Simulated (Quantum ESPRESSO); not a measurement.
Write the native input for Quantum ESPRESSO 7.5 that does the following.

```yaml
Task: single point
Functional: PBEsol
Potentials_or_basis: GBRV 1.5 PBEsol
Cutoff: 612 eV
Density_cutoff: 4898 eV
k_mesh: 9 × 9 × 9
Occupations: fermi-dirac, width 0.05 eV
Spin: no spin polarisation
Mixing_beta: 0.5
Most_SCF_iterations: 120
SCF_threshold: 4e-10 Ry
```

Crystal: TiNi.

```xyz
2
Lattice="2.9881 0.0000 0.0000 0.0000 2.9881 0.0000 0.0000 0.0000 2.9881" Properties=species:S:1:pos:R:3 pbc="T T T"
Ni    0.0000    0.0000    0.0000
Ti    1.4940    1.4940    1.4940
```

The cell comes from a database or a generator and needn't be the stable form of this composition.

These files were run (other wordings do the same):

pw.in

```
&CONTROL
  calculation = 'scf'
  prefix = 'pwscf'
  outdir = './tmp'
  pseudo_dir = './pseudo'
  tprnfor = .true.
  tstress = .true.
  disk_io = 'nowf'
/
&SYSTEM
  ibrav = 0
  nat = 2
  ntyp = 2
  ecutwfc = 45
  ecutrho = 360
  nbnd = 22
  occupations = 'smearing'
  smearing = 'fd'
  degauss = 0.00367493
/
&ELECTRONS
  conv_thr = 4d-10
  electron_maxstep = 120
  mixing_beta = 0.5
/
ATOMIC_SPECIES
Ni    58.6934 ni_pbesol_v1.4.uspp.F.UPF
Ti    47.8670 ti_pbesol_v1.4.uspp.F.UPF
CELL_PARAMETERS angstrom
   2.9880661300    0.0000000000    0.0000000000
   0.0000000000    2.9880661300    0.0000000000
   0.0000000000    0.0000000000    2.9880661300
ATOMIC_POSITIONS angstrom
Ni     0.0000000000    0.0000000000    0.0000000000
Ti     1.4940330650    1.4940330650    1.4940330650
K_POINTS automatic
9 9 9 0 0 0
```

Potentials or basis: GBRV 1.5 PBEsol.

Run with:

```console
$ OMP_NUM_THREADS=1 mpirun -n 2 pw.x -nk 2 -in pw.in > pw.out
```

It gave:

```yaml
Pressure: -3.2 GPa
Band_gap_on_the_k_mesh: none (metal or under the smearing width)
```

Run time: 9.9 s on 2 MPI ranks on Intel(R) Xeon(R) Platinum 8488C (Sapphire Rapids), on a shared host, peak memory 0.18 GiB a rank.
